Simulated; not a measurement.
# InPd: the effect of target pressure

Crystal: InPd.

```
In Pd
1.0
     3.27188    0.00000    0.00000
     0.00000    3.27188    0.00000
     0.00000    0.00000    3.27188
In Pd
1 1
Direct
  0.00000 0.00000 0.00000
  0.50000 0.50000 0.50000
```

The cell comes from a database or a generator and needn't be the stable form of this composition.

Alike in all runs:

| Quantity | Value |
| --- | --- |
| Program | unnamed code |
| Task | relaxation of cell and atoms |
| Functional | PBEsol |
| Potentials or basis | all-electron LAPW, scalar-relativistic |
| Basis error allowed | 0.001 eV/atom |
| k mesh | 8 × 8 × 8 |
| Occupations | fermi-dirac, width 0.05 eV |
| Spin | no spin polarisation |

Each run relaxes the cell or the atoms first.

| target pressure | relaxed volume (Å³/atom) |
| --- | --- |
| 0 GPa | 17.11 |
| 5 GPa | 16.56 |
| 10 GPa | 16.10 |
| 20 GPa | 15.36 |
| 30 GPa | ? |

What does the run with target pressure 30 GPa give?

Relaxed volume 14.78 Å³/atom.

Worked out: In Murnaghan's law V^(-B') rises as a straight line in P. The other rows fit best with B' = 4.8, V0 = 17.11 Å³/atom and B0 = 142 GPa, which gives 14.78 Å³/atom at 30 GPa, against the run's 14.78.

Caveats: the volume moved by over 15 % (some runs).

Time and hardware: 5 timed runs behind this (PBEsol cell relaxation; inputs of 2 atoms) needed 21 to 30 s of wall time each (median 25 s), on one thread of Intel Xeon 6975P-C (Granite Rapids). Launch command: `dft run input.yaml --threads 1 --pin off --max-ram 3072MiB --backend cpu --events-out ev --progress --plain --runs-dir out`. The hosts were shared with other jobs. The program was a development build.
